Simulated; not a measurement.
# AsP: convergence with xc grid

The system is AsP.

```
As P
1.0
     1.84263    1.06384    3.32627
    -1.84263    1.06384    3.32627
     0.00000   -2.12769    3.32627
As P
1 1
Direct
  0.77933 0.70333 0.80762
  0.24323 0.19790 0.23870
```

The cell comes from a database or a generator and needn't be the stable form of this composition.

The cell isn't the ideal one: atoms moved at random, drawn with an rms of 0.1 Å.

* Program: an electronic-structure code
* Task: convergence study
* Functional: PBE
* Potentials or basis: all-electron LAPW, scalar-relativistic
* Cutoff: 255 eV (chosen from the basis error)
* Basis error allowed: 0.001 eV/atom
* k mesh: 5 × 5 × 5
* Occupations: fermi-dirac, width 0.05 eV
* Spin: no spin polarisation

These are the settings of the first run; the series varies xc grid, with any setting tied to it.

Hardware: 1 thread of Arm Neoverse V2 (shared host).

| xc grid | energy less the tightest run, at zero smearing (meV/atom) | SCF cycles | CPU time (s) | peak memory (GiB) |
| --- | --- | --- | --- | --- |
| 1 | 0.00 | 9 | 19 | 0.29 |
| 2 | 0.00 | 9 | 19 | 0.29 |
| 3 | 0.00 | 9 | 20 | 0.29 |
| 4 | 0.00 | 9 | 20 | 0.29 |

Against the tightest run, the energy stays within 1 meV/atom from 1 on. The tightest run that finished is the yardstick and may itself not be fully converged.

Caveat, for the tightest run too: the k mesh is coarse (spacing up to 0.41 Å⁻¹), so the values aren't converged; the k mesh is thin for a metal, which can move the energy by tens of meV per atom.
